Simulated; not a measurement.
H:

```
CELL_PARAMETERS angstrom
2.64964 0.00000 0.00000
0.00000 2.64964 0.00000
0.00000 0.00000 0.98049
ATOMIC_POSITIONS crystal
H 0.00000 0.00000 0.50000
```

* Program: an electronic-structure code
* Task: relaxation of cell and atoms
* Functional: PBEsol
* Potentials or basis: built-in PAW
* Cutoff: 420 eV (not typed: the program's choice for these potentials)
* k mesh: 10 × 10 × 26
* Occupations: fermi-dirac, width 0.05 eV
* Spin: no spin polarisation

At the start: volume 6.88 Å³/atom.

Task: Where does the relaxation end?

Result: It ends after 14 steps and the volume is 10.26 Å³/atom (+49.0 %); space group P4/mmm (No. 123, to 0.05 Å).

The path:
| step | energy change (eV) | largest force (eV/Å) | volume (Å³) |
| --- | --- | --- | --- |
| 1 | 0.0000 | 0.0000 | 6.88 |
| 2 | -0.0023 | 0.0000 | 7.21 |
| 3 | -0.0044 | 0.0000 | 7.96 |
| 4 | -0.0045 | 0.0000 | 8.30 |
| 5 | -0.0044 | 0.0000 | 8.39 |
| 6 | -0.0086 | 0.0000 | 8.39 |
| 7 | -0.0089 | 0.0000 | 8.90 |
| 8 | -0.0084 | 0.0000 | 9.39 |
| 9 | -0.0083 | 0.0000 | 9.48 |
| 10 | -0.0104 | 0.0000 | 9.48 |
| 11 | -0.0100 | 0.0000 | 9.91 |
| 12 | -0.0097 | 0.0000 | 10.22 |
| 13 | -0.0096 | 0.0000 | 10.26 |
| 14 | -0.0108 | 0.0000 | 10.26 |

Final structure:
```
H
1.0
     3.21805    0.00000    0.00000
     0.00000    3.21805    0.00000
     0.00000    0.00000    0.99031
H
1
Direct
  0.00000 0.00000 0.50000
```

Caveat: the volume moved by over 15 %; the plane-wave basis is chosen anew once the cell has moved, so the energies of steps on either side of that aren't comparable.

The PBEsol cell relaxation behind this took 9 s (wall time) on 2 threads of Arm Neoverse V2, with a peak memory of 0.26 GiB. The command was `dft run input.yaml --threads 2 --pin off --max-ram 5632MiB --backend cpu --events-out ev --progress --plain --runs-dir out`. The host was shared, and the program was a development build.
